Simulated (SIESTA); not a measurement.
# BaBrF in SIESTA: the effect of functional

BaBrF:

```
Ba Br F
1.0
     4.50800    0.00000    0.00000
     0.00000    4.50800    0.00000
     0.00000    0.00000    7.44100
Ba Br F
2 2 2
Direct
  0.00000 0.50000 0.80890
  0.50000 0.00000 0.19110
  0.00000 0.50000 0.35030
  0.50000 0.00000 0.64970
  0.50000 0.50000 0.00000
  0.00000 0.00000 0.00000
```

Alike in all runs:

| Quantity | Value |
| --- | --- |
| Program | SIESTA 5.4.2 |
| Task | band structure |
| Basis | DZP (energy shift 0.003 Ry; two zetas on semicore shells; d shell added on Ba) |
| Grid cutoff | 800 Ry |
| Energy shift | 0.003 Ry |
| k mesh | 6 × 6 × 4 |
| Occupations | fermi-dirac, width 0.05 eV |
| Spin | no spin polarisation |

**Question.** One run gave: gap on the mesh 5.20 eV; pressure 4.5 GPa; largest force 0.20 eV/Å. Which functional did it use?
A. PBEsol
B. vdW-DF-cx
C. BLYP
D. AM05
E. LDA

**Answer.** C.

| functional | potentials or basis | gap on the mesh (eV) | pressure (GPa) | largest force (eV/Å) |
| --- | --- | --- | --- | --- |
| AM05 | PseudoDojo 0.4 standard (PBEsol files) | 5.13 | 0.5 | 0.15 |
| BLYP | PseudoDojo 0.4 standard (PBE files) | 5.20 | 4.5 | 0.20 |
| vdW-DF-cx | PseudoDojo 0.4 standard (PBE files) | 5.15 | -0.2 | 0.07 |
| PBEsol | PseudoDojo 0.4 standard (PBEsol files) | 5.08 | -0.8 | 0.03 |
| LDA | PseudoDojo 0.4 standard (LDA files) | 4.99 | -3.0 | 0.15 |

Caveats: this set's barium file shifts pressures by up to 1 GPa against other sets; spin-orbit coupling is left out, which moves the levels of the heavy elements; the basis of atomic orbitals isn't converged, which shifts pressures, moduli and gaps; the potentials were made for another functional, which shifts forces and pressure (some runs).

Wall times with 6 atoms in the input: LDA band structure, 72 s; PBEsol band structure, 77 s; BLYP band structure, 2 min; AM05 band structure, 3.6 min; vdW-DF-cx band structure, 4.3 min. They ran on one thread of AMD EPYC 7R43 (Zen 3) or Intel Xeon 6975P-C (Granite Rapids). Launch command of the longest: `siesta < BaBrF.fdf > BaBrF.out 2>&1`. The times give a sense of scale, and aren't a controlled comparison. The hosts were shared, so the times are rough.
